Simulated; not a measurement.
# Ta2O5 (Pmmm): relaxation of cell and atoms with PBEsol+D4

Aim: the relaxation of cell and atoms of Ta2O5 with PBEsol+D4.

All numbers are computed with an electronic-structure code; they aren't measurements. Logs are shortened: lines on timing, memory, paths and dates and some standing lists are left out, and cuts for length are marked.

### 1 Starting point

The structure is orthorhombic, space group Pmmm (No. 47). The conventional cell has a = 3.677 Å, b = 3.897 Å, c = 6.217 Å, α = 90.00°, β = 90.00°, γ = 90.00°. Ta (site symmetry mmm) is surrounded by 6 O at 1.84 to 1.98 Å. Ta (site symmetry mmm) has 6 O at 1.95 to 2.16 Å as nearest neighbours. O (site symmetry mmm) is surrounded by 2 Ta at 1.95 Å. Around O (site symmetry mmm) lie 2 Ta at 1.84 Å. O (site symmetry mmm) has 2 Ta at 1.95 Å as nearest neighbours. O (site symmetry mm2) has 3 Ta at 1.98 to 2.16 Å and 1 O at 2.25 Å as nearest neighbours.

### 2 Relaxation of cell and atoms, PBEsol+D4

input.yaml

```yaml
crystal:
  lattice:
    - [3.677, 0.0, 0.0]
    - [0.0, 3.897, 0.0]
    - [0.0, 0.0, 6.217]
  atoms:
    - { symbol: Ta, position: [0.0, 0.0, 0.0] }
    - { symbol: Ta, position: [0.5, 0.0, 0.5] }
    - { symbol: O, position: [0.0, 0.5, 0.0] }
    - { symbol: O, position: [0.5, 0.0, 0.0] }
    - { symbol: O, position: [0.5, 0.5, 0.5] }
    - { symbol: O, position: [0.0, 0.0, 0.681] }
    - { symbol: O, position: [0.0, 0.0, 0.319] }
hamiltonian:
  xc: pbesol
  pseudopotentials: { kind: paw }
  dispersion: d4
kpoints:
  mp_grid: { grid: [7, 7, 5] }
scf:
  occupations: { method: fermi_dirac, width: 0.05 }
output:
  forces: true
  stress: true
  eigenvalues: true
relax:
  f_tol: 0.01
  max_steps: 40
  cell: { stress_tol: 0.05 }
```

Potentials or basis: built-in PAW.

Launch:

```bash
dft run input.yaml --threads 4 --pin off --max-ram 11264MiB --backend cpu --events-out ev --progress --plain --runs-dir out
```

What it wrote:

```text
Warning: RAYON_NUM_THREADS=4 ignored (pool sized by the plan → 4); use --threads N
Engine: dft, aarch64-unknown-linux-gnu
Pseudopotentials: kind: paw
Pseudopotential: Ta, paw, valence charge 13, recommended cutoff 420 eV (normal), Ta.paw
Pseudopotential: O, paw, valence charge 6, recommended cutoff 420 eV (normal), O.paw
Functional definition: PBEsol
  exchange = pbesol_x
  correlation = pbesol_c
Crystal: 7 atoms, lattice volume = 89.085 Å³
Basis set: ecut = 420 eV, 1749 PW (Γ), exchange–correlation on 50×54×90 points (8 copies of the dense FFT grid, shifted against one another)
Bands: 35, of which v1, the nominal top of the filled ones, is band 28 counted from 1 (27 counted from 0)
Symmetry: 8 space group operations
Space group: Pmmm (ITA 47), of the structure as read, at distance tolerance 4.5e-5 Å
k-points: 48 of 245
Non-local potential: Ta, projectors of the file, l = 0: 3, l = 1: 2, l = 2: 2, l = 3: 1
Non-local potential: O, projectors of the file, l = 0: 2, l = 1: 2, l = 2: 1
PAW form: soft (Blöchl's): semilocal exchange-correlation on the pseudo side does not see the compensation charge
PAW frozen core: Ta, regenerated for the run's functional, and the local potential with it (the file was generated under x = pbe(κ = 0.804, μ = 0.2195149727645171), c = pbe(β = 0.06672455060314922))
PAW frozen core: O, regenerated for the run's functional, and the local potential with it (the file was generated under x = pbe(κ = 0.804, μ = 0.2195149727645171), c = pbe(β = 0.06672455060314922))
PAW one-centre angular grid: Ta, 590 points (default); XC on 64 Gauss nodes
PAW one-centre angular grid: O, 110 points (default); XC on 64 Gauss nodes
Initial density: superposition of atomic densities (neutral atoms: chi_scale 0, normalization atom), corrected by the library's trained network
Initial wavefunctions: pseudopotential atomic-orbital guess
Functional: x = pbesol(κ = 0.804, μ = 0.12345679012345678), c = pbesol(β = 0.046)
SCF iter   1: F=—  HF=-22422.875385 eV  |F-HF|=—  |Δ(HF+E_count)|=         —  Δρ=1.55e-2  dr2=1.64e-1  ethr=1.77e-3  ⟨swp⟩=5.9  Hψ=6994  notcnv=0  defer=6
preconditioner: auto → Resta (q_TF=auto, 2.525 Å⁻¹)  ε∞=6.4  [insulator: Δε(μ)=0.357 eV  Ē_g=10.698 eV  σ=0.050 eV  W_gap=0.94  n_scr=20 (ndim 8)  ℏωp=24.9 eV  f_vac=0.093  D(μ)=0.10/eV (n_scr^D=0)  ε∞_Penn≈6.4]
SCF iter   2: F=—  HF=-22422.841060 eV  |F-HF|=—  |Δ(HF+E_count)|=   3.43e-2  Δρ=4.87e-3  dr2=2.53e-2  ethr=2.92e-4  ⟨swp⟩=2.0  Hψ=3100  notcnv=0  defer=48
SCF iter   3: F=—  HF=-22422.837303 eV  |F-HF|=—  |Δ(HF+E_count)|=   3.76e-3  Δρ=2.56e-3  dr2=6.37e-3  ethr=4.51e-5  ⟨swp⟩=2.0  Hψ=2333  notcnv=0  defer=48
SCF iter   4: F=—  HF=-22422.836513 eV  |F-HF|=—  |Δ(HF+E_count)|=   7.90e-4  Δρ=1.12e-3  dr2=1.04e-3  ethr=1.14e-5  ⟨swp⟩=2.4  Hψ=2524  notcnv=0  defer=48
SCF iter   5: F=—  HF=-22422.836386 eV  |F-HF|=—  |Δ(HF+E_count)|=   1.27e-4  Δρ=3.32e-4  dr2=1.13e-4  ethr=1.86e-6  ⟨swp⟩=2.0  Hψ=2505  notcnv=0  defer=48
SCF iter   6: F=—  HF=-22422.836413 eV  |F-HF|=—  |Δ(HF+E_count)|=   2.62e-5  Δρ=1.14e-4  dr2=1.50e-5  ethr=2.02e-7  ⟨swp⟩=2.1  Hψ=2452  notcnv=0  defer=48
[... 94 lines left out ...]
Fermi energy:    8.996743 eV
--- Per-component energies (eV) ---
  E_band       = -493.096315
  E_kinetic    = 1597.610332
  E_local      = -3773.666771  (includes V_loc(G=0)·N_el)
  E_nonlocal   = 275.137212
  E_hartree    = 1343.018805
  E_xc         = -793.664517
  E_vxc        = -868.877896  (∫ρ·V_xc dr)
  E_paw        = -17307.380017  (= ΣΔE_a)
  E_vpaw       = -409.349466  (= ΣTr[D̂ρ^β])
  E_aug_tail   = 0.012737  (compensation charges beyond the density's cutoff)
  E_ewald      = -3763.976993
  E_disp       = -0.650455  (pairwise vdW)
  E_core_change = 0.603732  (= ΣΔE_core)
  E_smearing   = -0.000509  (= −TS)
  E_closure    = -0.000000  (closes the sum)
  Σ components = -22422.956442   (vs F -22422.956442, Δ=0.00e0)
--- Forces (eV/Å), atoms counted from 1 ---
  atom   1  Ta     0.00000000     0.00000000     0.00000000
  atom   2  Ta     0.00000000     0.00000000     0.00000000
  atom   3  O     -0.00000000     0.00000000     0.00000000
  atom   4  O      0.00000000     0.00000000     0.00000000
  atom   5  O      0.00000000     0.00000000     0.00000000
  atom   6  O     -0.00000000     0.00000000    -0.00036708
  atom   7  O      0.00000000    -0.00000000     0.00036708
  max |Σ_I F_I| component: 1.30e-29 eV/Å
--- Stress (GPa, compression-positive) ---
        0.007601       0.000000       0.000000
        0.000000       0.010285      -0.000000
        0.000000      -0.000000       0.036835
  P = ⅓ Tr σ = 0.0182 GPa (0.182 kbar)
--- Band table (eV; the first three rows and the last of 48) ---
  k-point 0: bands = ["-61.1210", "-58.6370", "-27.6971", "-27.4621", "-27.3272", "-25.5491", "-25.3752", "-25.1664", "-10.3713", "-9.9539", "-9.6377", "-8.2925", "-8.2640", "1.8425", "2.8961", "4.9410", "4.9873", "5.1173", "5.6035", "5.8632", "6.0764", "6.4320", "6.7447", "6.9443", "7.1639", "7.8108", "7.9823", "8.1127", "9.2647", "9.6954", "10.0915", "10.9269", "11.1522", "12.2087", "13.5346"]
  k-point 1: bands = ["-61.1210", "-58.6370", "-27.6966", "-27.4621", "-27.3271", "-25.5492", "-25.3764", "-25.1664", "-10.3144", "-9.9623", "-9.5947", "-8.4386", "-8.2563", "2.1540", "2.9520", "4.8608", "5.0151", "5.0830", "5.6069", "5.7464", "6.1504", "6.4153", "6.7000", "6.8153", "6.8966", "7.5608", "7.9737", "8.1119", "9.5137", "9.6995", "10.1837", "11.1453", "11.1456", "12.0956", "13.9761"]
  k-point 2: bands = ["-61.1210", "-58.6370", "-27.6956", "-27.4621", "-27.3271", "-25.5493", "-25.3783", "-25.1664", "-10.2136", "-9.9829", "-9.4794", "-8.7080", "-8.2557", "2.8014", "3.0544", "4.7151", "5.0341", "5.0890", "5.5804", "5.6110", "5.8903", "6.2961", "6.3879", "6.5967", "6.8364", "7.4258", "7.9610", "8.1103", "9.7062", "9.9155", "10.3542", "11.1347", "11.5193", "11.8910", "14.6387"]
  k-point 47: bands = ["-61.1187", "-58.6351", "-27.6736", "-27.5695", "-27.4354", "-25.7853", "-25.3574", "-25.2790", "-9.1212", "-8.8348", "-8.5408", "-7.6600", "-6.8026", "1.4228", "1.8039", "2.1206", "2.7672", "3.1617", "3.2746", "4.0248", "4.2524", "4.6109", "5.2694", "5.4480", "5.6287", "6.5907", "7.8252", "8.7337", "9.7819", "12.2222", "12.3213", "13.0453", "14.4330", "14.7370", "16.2251"]
--- Relaxed structure (6 steps of the walk, 6 accepted, 2 SCFs on fresh bases) ---
  F+E_penalty+E_count = -22422.95644221 eV   max|allowed force component| = 3.671e-4 eV/Å   (the final SCF, on the basis selected at the relaxed cell)
  cell:  # Å, volume = 90.5732 Å³
    - [3.6656460781859708, -5.549670418331065e-34, -1.9423707344961837e-33]
    - [-5.881714881761261e-34, 3.8534114837591944, 5.251531144429697e-35]
    - [-3.6862711401803446e-33, 8.377923819584149e-35, 6.412151985129887]
  atoms:
    - { symbol: Ta, position: [-6.667086299618218e-34, 3.622271631530685e-71, -8.719657169740265e-21] }
    - { symbol: Ta, position: [0.5, -2.6727647100921956e-51, 0.49999999999999994] }
    - { symbol: O, position: [-6.31926528963871e-34, 0.49999999999999994, -8.719657169740326e-21] }
    - { symbol: O, position: [0.5, -1.0690869261280723e-50, -8.719657169740262e-21] }
    - { symbol: O, position: [0.5, 0.49999999999999994, 0.49999999999999994] }
    - { symbol: O, position: [5.139133376874841e-34, -2.6727647100921956e-51, 0.67919517035989] }
    - { symbol: O, position: [1.865532362909235e-34, -1.3363823550460978e-51, 0.3208048296401102] }
```

Wall time 22 s (4 threads of Arm Neoverse V2, shared host); peak memory 0.46 GiB.

What came out:

```
Free energy                            : -22422.9564 eV
Relaxed volume                         : 12.94 Å³/atom
Relaxed cell                           : a = 3.666 Å, b = 3.853 Å, c = 6.412 Å, α = 90.00°, β = 90.00°, γ = 90.00°
Space group after relaxing (to 0.05 Å) : Pmmm (No. 47)
Energy gained by relaxing              : 17.1 meV/atom
Ionic steps                            : 8
Pressure after relaxing                : 0.0 GPa
Band gap on the k mesh                 : 0.47 eV, indirect (least direct gap 0.68 eV)
```

The path:
```csv
step,energy change (eV),largest force (eV/Å),volume (Å³)
1,0.0000,0.8201,89.09
2,-0.1043,0.3919,90.28
3,-0.1105,0.0483,90.36
4,-0.1105,0.0095,90.47
5,-0.1105,0.0001,90.47
6,-0.1198,0.0001,90.47
7,-0.1195,0.0005,90.57
8,-0.1200,0.0004,90.57
```

Final structure:
```cif
data_structure
_symmetry_space_group_name_H-M 'P 1'
_symmetry_Int_Tables_number 1
_cell_length_a 3.6656
_cell_length_b 3.8534
_cell_length_c 6.4122
_cell_angle_alpha 90.000
_cell_angle_beta 90.000
_cell_angle_gamma 90.000
_cell_volume 90.57
loop_
_atom_site_label
_atom_site_type_symbol
_atom_site_fract_x
_atom_site_fract_y
_atom_site_fract_z
_atom_site_occupancy
Ta1 Ta 0.00000 0.00000 0.00000 1
Ta2 Ta 0.50000 0.00000 0.50000 1
O1 O 0.00000 0.50000 0.00000 1
O2 O 0.50000 0.00000 0.00000 1
O3 O 0.50000 0.50000 0.50000 1
O4 O 0.00000 0.00000 0.67920 1
O5 O 0.00000 0.00000 0.32080 1
```

Caveat: odd divisions of the mesh miss points on the zone boundary, where band edges often lie, so the gap on the mesh can be too wide; the plane-wave basis is chosen anew once the cell has moved, so the energies of steps on either side of that aren't comparable; the pressure holds a Pulay correction of +0.7 GPa for the finite cutoff; spin-orbit coupling is left out, which moves the levels of the heavy elements; the PAW data sets come from PBE, with cores solved anew for the run's functional, which leaves a small shift of forces and pressure.
